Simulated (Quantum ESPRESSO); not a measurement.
# Ta2C (P-3m1) in Quantum ESPRESSO: a series of runs, part 5 of 5

Quantum ESPRESSO 7.5. The steps go on from the part before.

### Step 6. Phonons, LDA, target pressure 15 GPa, at which the enthalpy is minimised

The input, pw.in:

```
&CONTROL
  calculation = 'scf'
  prefix = 'pwscf'
  outdir = './tmp'
  pseudo_dir = './pseudo'
  tprnfor = .true.
  tstress = .true.
  disk_io = 'low'
/
&SYSTEM
  ibrav = 0
  celldm(1) = 8
  nat = 3
  ntyp = 2
  ecutwfc = 56
  ecutrho = 448
  nbnd = 22
  occupations = 'smearing'
  smearing = 'mv'
  degauss = 0.01469973
/
&ELECTRONS
  conv_thr = 6d-10
  electron_maxstep = 120
  mixing_beta = 0.5
/
ATOMIC_SPECIES
Ta   180.9479 ta_lda_v1.uspp.F.UPF
C     12.0110 c_lda_v1.2.uspp.F.UPF
CELL_PARAMETERS alat
  0.7336625463094   0.0000000000000   0.0000000000000
 -0.3668312731547   0.6353704029058   0.0000000000000
  0.0000000000000   0.0000000000000   1.1684176628561
ATOMIC_POSITIONS crystal
Ta     0.6666666667    0.3333333333    0.7479900000
Ta     0.3333333333    0.6666666667    0.2520100000
C      0.0000000000    0.0000000000    0.0000000000
K_POINTS automatic
8 8 5 0 0 0
```

The input, relax.in:

```
&CONTROL
  calculation = 'vc-relax'
  prefix = 'pwscf'
  outdir = './tmp'
  pseudo_dir = './pseudo'
  tprnfor = .true.
  tstress = .true.
  disk_io = 'low'
  nstep = 40
  forc_conv_thr = 0.0001
  etot_conv_thr = 1d-06
/
&SYSTEM
  ibrav = 0
  celldm(1) = 8
  nat = 3
  ntyp = 2
  ecutwfc = 56
  ecutrho = 448
  nbnd = 22
  occupations = 'smearing'
  smearing = 'mv'
  degauss = 0.01469973
/
&ELECTRONS
  conv_thr = 6d-10
  electron_maxstep = 120
  mixing_beta = 0.5
/
&IONS
  ion_dynamics = 'bfgs'
/
&CELL
  cell_dynamics = 'bfgs'
  press = 150
  press_conv_thr = 0.2
/
ATOMIC_SPECIES
Ta   180.9479 ta_lda_v1.uspp.F.UPF
C     12.0110 c_lda_v1.2.uspp.F.UPF
CELL_PARAMETERS alat
  0.7336625463075  -0.0000000000000   0.0000000000000
 -0.3668312731537   0.6353704029075   0.0000000000000
  0.0000000000000   0.0000000000000   1.1684176628561
ATOMIC_POSITIONS crystal
Ta     0.6666666667    0.3333333333    0.7479900000
Ta     0.3333333333    0.6666666667    0.2520100000
C      0.0000000000    0.0000000000    0.0000000000
K_POINTS automatic
8 8 5 0 0 0
```

The input, scf2.in:

```
&CONTROL
  calculation = 'scf'
  prefix = 'pwscf'
  outdir = './tmp'
  pseudo_dir = './pseudo'
  tprnfor = .true.
  tstress = .true.
  disk_io = 'low'
/
&SYSTEM
  ibrav = 0
  celldm(1) = 8
  nat = 3
  ntyp = 2
  ecutwfc = 56
  ecutrho = 448
  nbnd = 22
  occupations = 'smearing'
  smearing = 'mv'
  degauss = 0.01469973
/
&ELECTRONS
  conv_thr = 1d-13
  electron_maxstep = 120
  mixing_beta = 0.5
  startingpot = 'file'
  startingwfc = 'file'
/
ATOMIC_SPECIES
Ta   180.9479 ta_lda_v1.uspp.F.UPF
C     12.0110 c_lda_v1.2.uspp.F.UPF
CELL_PARAMETERS alat
  0.7150311823766  -0.0000000000000   0.0000000000000
 -0.3575155911883   0.6192351684362   0.0000000000000
  0.0000000000000   0.0000000000000   1.1368487222804
ATOMIC_POSITIONS crystal
Ta     0.6666666667    0.3333333333    0.7433136570
Ta     0.3333333333    0.6666666667    0.2566863430
C      0.0000000000    0.0000000000    0.0000000000
K_POINTS automatic
8 8 5 0 0 0
```

The input, ph.in:

```
phonons of Ta2C
&INPUTPH
  prefix = 'pwscf'
  outdir = './tmp'
  tr2_ph = 1d-18
  fildyn = 'dyn'
  niter_ph = 90
  alpha_mix(1) = 0.4
/
0.0000000000 0.0000000000 0.0000000000
```

The input, dynmat.in:

```
&INPUT
  fildyn = 'dyn'
  asr = 'crystal'
  filout = 'dynmat.disp'
  fileig = 'dynmat.eig'
/
```

Potentials or basis: GBRV 1.5 LDA.

Run with:

```console
$ OMP_NUM_THREADS=1 mpirun -n 4 pw.x -nk 4 -in pw.in > pw.out
$ OMP_NUM_THREADS=1 mpirun -n 4 pw.x -nk 4 -in relax.in > relax.out
$ OMP_NUM_THREADS=1 mpirun -n 4 pw.x -nk 4 -in scf2.in > scf2.out
$ OMP_NUM_THREADS=1 mpirun -n 4 ph.x -nk 4 -in ph.in > ph.out
$ OMP_NUM_THREADS=1 mpirun -n 1 dynmat.x -in dynmat.in > dynmat.out
```

pw.out:

```text
This program is part of the open-source Quantum ESPRESSO suite
     for quantum simulation of materials; please cite
[... 6 lines left out ...]
     using ibrav=0 with symmetry is DISCOURAGED, use correct ibrav instead

     K-points division:     npool     =       4
     Subspace diagonalization in iterative solution of the eigenvalue problem:
     a serial algorithm will be used

     G-vector sticks info
     --------------------
     sticks:   dense  smooth     PW     G-vecs:    dense   smooth      PW
     Sum        1069     517    163                44655    15729    2623

     Using Slab Decomposition

     bravais-lattice index     =            0
     lattice parameter (alat)  =       8.0000  a.u.
     unit-cell volume          =     278.8633 (a.u.)^3
     number of atoms/cell      =            3
     number of atomic types    =            2
     number of electrons       =        30.00
     number of Kohn-Sham states=           22
     kinetic-energy cutoff     =      56.0000  Ry
     charge density cutoff     =     448.0000  Ry
     scf convergence threshold =      6.0E-10
     mixing beta               =       0.5000
     number of iterations used =            8  plain     mixing
     Exchange-correlation= SLA  PZ   NOGX NOGC
                           (   1   1   0   0   0   0   0)

     celldm(1)=   8.000000  celldm(2)=   0.000000  celldm(3)=   0.000000
     celldm(4)=   0.000000  celldm(5)=   0.000000  celldm(6)=   0.000000

     crystal axes: (cart. coord. in units of alat)
               a(1) = (   0.733663   0.000000   0.000000 )
               a(2) = (  -0.366831   0.635370   0.000000 )
               a(3) = (   0.000000   0.000000   1.168418 )

     reciprocal axes: (cart. coord. in units 2 pi/alat)
               b(1) = (  1.363024  0.786943 -0.000000 )
               b(2) = (  0.000000  1.573885  0.000000 )
               b(3) = (  0.000000 -0.000000  0.855858 )

     PseudoPot. # 1 for Ta read from file:
     ta_lda_v1.uspp.F.UPF
     Pseudo is Ultrasoft + core correction, Zval = 13.0
     Generated by new atomic code, or converted to UPF format
     Using radial grid of  921 points,  7 beta functions with:
                l(1) =   0
                l(2) =   0
                l(3) =   1
                l(4) =   1
                l(5) =   2
                l(6) =   2
                l(7) =   3
     Q(r) pseudized with  6 coefficients,  rinner =    1.300   1.300   1.300
                                                       1.300   1.300   1.300
                                                       1.300

     PseudoPot. # 2 for C  read from file:
     c_lda_v1.2.uspp.F.UPF
     Pseudo is Ultrasoft + core correction, Zval =  4.0
     Generated by new atomic code, or converted to UPF format
     Using radial grid of  721 points,  4 beta functions with:
                l(1) =   0
                l(2) =   0
                l(3) =   1
                l(4) =   1
     Q(r) pseudized with  8 coefficients,  rinner =    1.100   1.100   1.100

     atomic species   valence    mass     pseudopotential
     Ta               13.00   180.94790     Ta( 1.00)
     C                 4.00    12.01100     C ( 1.00)

     12 Sym. Ops., with inversion, found

   Cartesian axes

     site n.     atom                  positions (alat units)
         1        Ta     tau(   1) = (   0.3668313   0.2117901   0.8739647  )
         2        Ta     tau(   2) = (  -0.0000000   0.4235803   0.2944529  )
         3        C      tau(   3) = (   0.0000000   0.0000000   0.0000000  )

     number of k points=    40  Marzari-Vanderbilt smearing, width (Ry)=  0.0147
                       cart. coord. in units 2pi/alat
        k(    1) = (   0.0000000   0.0000000   0.0000000), wk =   0.0062500
        k(    2) = (   0.0000000   0.0000000   0.1711717), wk =   0.0125000
        k(    3) = (   0.0000000   0.0000000   0.3423433), wk =   0.0125000
        k(    4) = (   0.0000000   0.1967356   0.0000000), wk =   0.0375000
        k(    5) = (   0.0000000   0.1967356   0.1711717), wk =   0.0375000
        k(    6) = (   0.0000000   0.1967356   0.3423433), wk =   0.0375000
[... 32 lines left out ...]
        k(   39) = (  -0.1703781   0.6885747  -0.1711717), wk =   0.0750000
        k(   40) = (  -0.1703781   0.6885747  -0.3423433), wk =   0.0750000

     Dense  grid:    44655 G-vectors     FFT dimensions: (  40,  40,  64)

     Smooth grid:    15729 G-vectors     FFT dimensions: (  27,  27,  45)

     Initial potential from superposition of free atoms

     starting charge      29.9982, renormalised to      30.0000

     negative rho (up, down):  1.861E-01 0.000E+00
     Starting wfcs are   30 randomized atomic wfcs

     Self-consistent Calculation

     iteration #  1     ecut=    56.00 Ry     beta= 0.50
     Davidson diagonalization with overlap
     ethr =  1.00E-02,  avg # of iterations =  2.0

     negative rho (up, down):  1.916E-01 0.000E+00
[... 67 lines left out ...]
     iteration #  9     ecut=    56.00 Ry     beta= 0.50
     Davidson diagonalization with overlap
     ethr =  2.48E-11,  avg # of iterations =  2.9

     negative rho (up, down):  1.985E-01 0.000E+00

     End of self-consistent calculation

          k = 0.0000 0.0000 0.0000 (  1949 PWs)   bands (ev):

   -49.6936 -49.6264 -16.6517 -15.9743 -15.9743 -15.8630 -15.8630 -15.7777
     5.2993  11.3240  14.5417  14.5417  15.2210  18.1014  18.6160  18.6160
    19.2411  19.2411  20.4752  20.4752  21.0073  25.6390
[... 231 lines left out ...]
   -49.6273 -49.6203 -16.5813 -16.5489 -16.1791 -16.1094 -16.0092 -15.9381
     7.0491  11.6293  13.6602  13.8675  15.8831  16.8350  17.4868  18.8794
    20.9087  21.4288  22.5353  23.2028  24.0793  25.4638

     the Fermi energy is    18.0751 ev

!    total energy              =    -295.51262907 Ry
     estimated scf accuracy    <          6.6E-11 Ry
     smearing contrib. (-TS)   =       0.00019701 Ry
     internal energy E=F+TS    =    -295.51282608 Ry

     The total energy is F=E-TS. E is the sum of the following terms:
     one-electron contribution =     -29.79006342 Ry
     hartree contribution      =      30.61337064 Ry
     xc contribution           =     -87.74098764 Ry
     ewald contribution        =    -208.59514566 Ry

     convergence has been achieved in   9 iterations

     negative rho (up, down):  1.985E-01 0.000E+00

     Forces acting on atoms (cartesian axes, Ry/au):

     atom    1 type  1   force =    -0.00000000    0.00000000    0.00220978
     atom    2 type  1   force =     0.00000000    0.00000000   -0.00220978
     atom    3 type  2   force =    -0.00000000    0.00000000    0.00000000

     Total force =     0.003125     Total SCF correction =     0.000014

     Computing stress (Cartesian axis) and pressure

     negative rho (up, down):  1.985E-01 0.000E+00
          total   stress  (Ry/bohr**3)                   (kbar)     P=      -79.72
  -0.00051726   0.00000000   0.00000000          -76.09        0.00        0.00
   0.00000000  -0.00051726   0.00000000            0.00      -76.09        0.00
   0.00000000   0.00000000  -0.00059122            0.00        0.00      -86.97

=------------------------------------------------------------------------------=
   JOB DONE.
=------------------------------------------------------------------------------=
```

relax.out:

```text
This program is part of the open-source Quantum ESPRESSO suite
     for quantum simulation of materials; please cite
[... 6 lines left out ...]
     using ibrav=0 with symmetry is DISCOURAGED, use correct ibrav instead

     K-points division:     npool     =       4
[... 2883 lines left out ...]
   0.00102057  -0.00000000   0.00000000          150.13       -0.00        0.00
  -0.00000000   0.00102057   0.00000000           -0.00      150.13        0.00
   0.00000000   0.00000000   0.00102057            0.00        0.00      150.13

=------------------------------------------------------------------------------=
   JOB DONE.
=------------------------------------------------------------------------------=
```

scf2.out:

```text
This program is part of the open-source Quantum ESPRESSO suite
     for quantum simulation of materials; please cite
[... 6 lines left out ...]
     using ibrav=0 with symmetry is DISCOURAGED, use correct ibrav instead

     K-points division:     npool     =       4
[... 433 lines left out ...]
   0.00102057   0.00000000  -0.00000000          150.13        0.00       -0.00
   0.00000000   0.00102057  -0.00000000            0.00      150.13       -0.00
   0.00000000   0.00000000   0.00102058            0.00        0.00      150.13

=------------------------------------------------------------------------------=
   JOB DONE.
=------------------------------------------------------------------------------=
```

Wall time 5 min (4 MPI ranks of Intel Xeon 6975P-C (Granite Rapids), shared host); peak memory 0.64 GiB.

Results:

- Free energy: -4020.5976 eV
- Relaxed volume: 12.73 Å³/atom
- Relaxed cell: a = 3.027 Å, b = 3.027 Å, c = 4.813 Å, α = 90.00°, β = 90.00°, γ = 120.00°
- Space group after relaxing (to 0.05 Å): P-3m1 (No. 164)
- Pressure after relaxing: 15.0 GPa
- Band gap on the k mesh: none (metal or under the smearing width)
- Highest phonon frequency at Γ: 707 cm⁻¹

The path:
```
step  energy change (eV)  largest force (eV/Å)  pressure (GPa)  volume (Å³)
   1              0.0000                0.0568           -7.97        41.32
   2              0.3122                1.3418           33.24        36.67
   3              0.0353                0.2301           13.35        38.45
   4              0.0507                0.0986           14.71        38.25
   5              0.0565                0.0036           15.06        38.19
   6              0.0560                0.0003           15.01        38.19
```

Final structure:
```xyz
3
Lattice="3.0270 0.0000 0.0000 -1.5135 2.6215 0.0000 0.0000 0.0000 4.8128" Properties=species:S:1:pos:R:3 pbc="T T T"
Ta    1.5135    0.8738    3.5774
Ta    0.0000    1.7477    1.2354
C     0.0000    0.0000    0.0000
```

Phonon frequencies in cm⁻¹ (negative: imaginary):
| q point | frequencies |
| --- | --- |
| (0.000, 0.000, 0.000) | -6 -6 -6 125 125 227 704 707 707 |

Optical modes at Γ, degenerate ones joined:
| cm⁻¹ | components | symmetry | active in |
| --- | --- | --- | --- |
| 125 | 2 | Eg | Raman |
| 227 | 1 | A1g | Raman |
| 704 | 1 | A2u | IR |
| 707 | 2 | Eu | IR |

Caveat: the mesh is thin for the phonons of a metal; the cell is more than 3 GPa from zero pressure, which shifts response properties. Spin-orbit coupling is left out, which matters for the levels of Ta.

### Step 7. Summary

| cell | gap on the mesh (eV) | pressure (GPa) |
| --- | --- | --- |
| relaxed to -3 GPa | none | -3.0 |
| relaxed | none | 0.0 |
| relaxed to 3 GPa | none | 3.0 |
| relaxed to 8 GPa | none | 8.0 |
| relaxed to 15 GPa | none | 15.0 |

Alike in all rows: task phonons; level LDA; potentials or basis GBRV 1.5 LDA; no spin polarisation; k mesh 8 × 8 × 5; cutoff (eV) 762; smearing cold 0.2 eV.

Caveats: the mesh is thin for the phonons of a metal; the cell is more than 3 GPa from zero pressure, which shifts response properties (some runs).

Total energies depend on the potentials used, so only differences within one code and one set of settings carry meaning.
